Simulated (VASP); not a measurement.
# EuO (Fm-3m) in VASP: a series of runs, part 2 of 2

VASP 6.6.1.

### Step 3. Single point, PBE, collinear spin, antiferromagnetic start

Input file INCAR:

```
SYSTEM = EuO
PREC = Accurate ; ENCUT = 520
EDIFF = 1E-6 ; ISMEAR = -1
SIGMA = 0.05 ; LREAL = .FALSE.
LASPH = .TRUE. ; NELM = 150
ALGO = Normal ; ISIF = 2
LWAVE = .FALSE. ; LCHARG = .TRUE.
ISPIN = 2 ; MAGMOM = 7 -7 0 0
LORBIT = 11 ; LMAXMIX = 6
GGA = PE ; LELF = .TRUE.
LVHAR = .TRUE. ; NBANDS = 35
```

Input file KPOINTS:

```
Automatic mesh
0
G
  7 7 5
  0 0 0
```

Input file POSCAR:

```
EuO
1.0
    0.0000000000     -2.5719500000     -2.5719500000
    0.0000000000      2.5719500000     -2.5719500000
    5.1439000000      0.0000000000      0.0000000000
Eu O
2 2
Direct
    0.5000000000      0.5000000000      0.5000000000
    0.0000000000      0.0000000000      0.0000000000
    0.5000000000      0.5000000000      0.0000000000
    0.0000000000      0.0000000000      0.5000000000
```

Potentials or basis: VASP PAW PBE potentials, release 64 (Eu, O).

On the command line:

```console
$ cat potpaw_PBE.64/Eu/POTCAR potpaw_PBE.64/O/POTCAR > POTCAR
$ mpirun -np 1 vasp_std > vasp.out
```

OUTCAR:

```text
SYSTEM = EuO
   PREC = Accurate
   ENCUT = 520
   EDIFF = 1E-6
   ISMEAR = -1
   LREAL = .FALSE.
   LASPH = .TRUE.
   NELM = 150
   ISIF = 2
   ISPIN = 2
   LORBIT = 11
   GGA = PE

 ion  position               nearest neighbor table
   1  0.500  0.500  0.500-   3 2.57   4 2.57   3 2.57   4 2.57   4 2.57   4 2.57
   2  0.000  0.000  0.000-   3 2.57   4 2.57   4 2.57   3 2.57   3 2.57   3 2.57
   3  0.500  0.500  0.000-   1 2.57   2 2.57   1 2.57   2 2.57   2 2.57   2 2.57
   4  0.000  0.000  0.500-   1 2.57   2 2.57   2 2.57   1 2.57   1 2.57   1 2.57

  LATTYP: Found a simple tetragonal cell.
 ALAT       =     3.6372865717
 C/A-ratio  =     1.4142135624

  Lattice vectors:

 A1 = (   0.0000000000,  -2.5719500000,  -2.5719500000)
 A2 = (   0.0000000000,   2.5719500000,  -2.5719500000)
[... 2062 lines left out ...]

  FORCE on cell =-STRESS in cart. coord.  units (eV):
  Direction    XX          YY          ZZ          XY          YZ          ZX
  --------------------------------------------------------------------------------------
  -------------------------------------------------------------------------------------
  Total       -1.8585104     -2.1553035     -2.1553035      0.0000000      0.0000000      0.0000000
  in kB      -43.7550347    -50.7424537    -50.7424537      0.0000000      0.0000000      0.0000000
  external PRESSURE =     -48.4133140 kB  Pullay stress =       0.0000000 kB

 VOLUME and BASIS-vectors are now :
 -----------------------------------------------------------------------------
  energy-cutoff  :      520.00
  volume of cell :       68.05
      direct lattice vectors                 reciprocal lattice vectors
     0.000000000 -2.571950000 -2.571950000     0.000000000 -0.194405023 -0.194405023
     0.000000000  2.571950000 -2.571950000     0.000000000  0.194405023 -0.194405023
     5.143900000  0.000000000  0.000000000     0.194405023  0.000000000  0.000000000

 POSITION                                       TOTAL-FORCE (eV/Angst)
 -----------------------------------------------------------------------------------
      2.57195      0.00000     -2.57195         0.000000      0.000000     -0.000000
      0.00000      0.00000      0.00000        -0.000000     -0.000000      0.000000
      0.00000      0.00000     -2.57195        -0.000000     -0.000000     -0.000000
      2.57195      0.00000      0.00000        -0.000000     -0.000000      0.000000
 -----------------------------------------------------------------------------------
    total drift:                                0.000000      0.000000     -0.000000

  FREE ENERGIE OF THE ION-ELECTRON SYSTEM (eV)
  ---------------------------------------------------
  free  energy   TOTEN  =       -43.9597097738 eV

  energy  without entropy=      -43.9309542848  energy(sigma->0) =      -43.94533203

 total charge

# of ion       s       p       d       f       tot
--------------------------------------------------
    1        2.030   5.764   0.387   6.616  14.796
    2        2.030   5.764   0.387   6.616  14.796
    3        1.555   3.391   0.000   0.000   4.945
    4        1.555   3.391   0.000   0.000   4.945
--------------------------------------------------
tot          7.168  18.309   0.773  13.231  39.482

 magnetization (x)

# of ion       s       p       d       f       tot
--------------------------------------------------
    1       -0.014  -0.112   0.065   6.556   6.495
    2        0.014   0.112  -0.065  -6.556  -6.495
    3        0.002   0.034   0.000   0.000   0.036
    4       -0.002  -0.034   0.000   0.000  -0.036
--------------------------------------------------
tot          0.000   0.000  -0.000   0.000  -0.000
```

stdout:

```text
POSCAR found type information on POSCAR EuO
 POSCAR found :  2 types and       4 ions
 scaLAPACK will be used
 LDA part: xc-table for (Slater+PW92), standard interpolation
 POSCAR, INCAR and KPOINTS ok, starting setup
 FFT: planning ... GRIDC
 FFT: planning ... GRID_SOFT
 FFT: planning ... GRID
 WAVECAR not read
 entering main loop
```

Run time: 6.5 min. Hardware: 1 thread of Intel Xeon 8259CL, shared host; peak memory 0.28 GiB.

Results:

```
Free energy                                           : -43.9597 eV
Pressure                                              : -4.8 GPa
Band gap on the k mesh                                : zero (filled and empty bands overlap)
Net moment                                            : 0.00 μB per cell
Site moments                                          : Eu +6.50, -6.50; O +0.04, -0.04 μB
Valence electrons inside the program's atomic spheres : Eu 14.80; O 4.95
```

Stress tensor (GPa, compression positive):
```
-4.38  0.00  0.00
 0.00 -5.07  0.00
 0.00  0.00 -5.07
```

Caveat: the cell stands under tension; spin-orbit coupling is left out, which moves the levels of the heavy elements; semilocal functionals describe open f shells poorly, which spoils levels, moments and volumes. With open d or f shells a metallic result of PBE can be an artefact of self-interaction; +U or a hybrid may open a gap.

### Step 4. Single point, PBE, collinear spin, ferrimagnetic start

Input file INCAR:

```
  PREC = Accurate
  ENCUT = 520
  EDIFF = 1E-7
  ISMEAR = -1
  SIGMA = 0.05
  LREAL = False
  LASPH = True
  NELM = 150
  ALGO = Normal
  ISIF = 2
  LWAVE = False
  LCHARG = False
  ISPIN = 2
  MAGMOM = 7 7 -7 0 0 0
  LORBIT = 11
  LMAXMIX = 6
  GGA = PE
  NBANDS = 48
```

Input file KPOINTS:

```
Automatic mesh
0
Gamma
  7 7 7
```

Input file POSCAR:

```
EuO
1.0
    0.0000000000      2.5719500000      2.5719500000
    0.0000000000      2.5719500000     -2.5719500000
   -7.7158500000     -2.5719500000      0.0000000000
Eu O
3 3
Direct
    0.0000000000      0.0000000000      0.0000000000
    0.3333333330      0.3333333330      0.6666666670
    0.6666666670      0.6666666670      0.3333333330
    0.8333333330      0.8333333330      0.6666666670
    0.1666666670      0.1666666670      0.3333333330
    0.5000000000      0.5000000000      0.0000000000
```

On the command line:

```console
$ cat potpaw_PBE.64/Eu/POTCAR potpaw_PBE.64/O/POTCAR > POTCAR
$ mpirun -np 1 vasp_std > vasp.out
```

Wall time 18 min (1 thread of Intel Xeon Platinum 8488C (Sapphire Rapids), shared host); peak memory 0.44 GiB.

The run converged, but its numbers aren't listed here, since they failed a check.

Caveat: the result breaks the symmetry of the cell; the cell stands under tension; spin-orbit coupling is left out, which moves the levels of the heavy elements; semilocal functionals describe open f shells poorly, which spoils levels, moments and volumes.
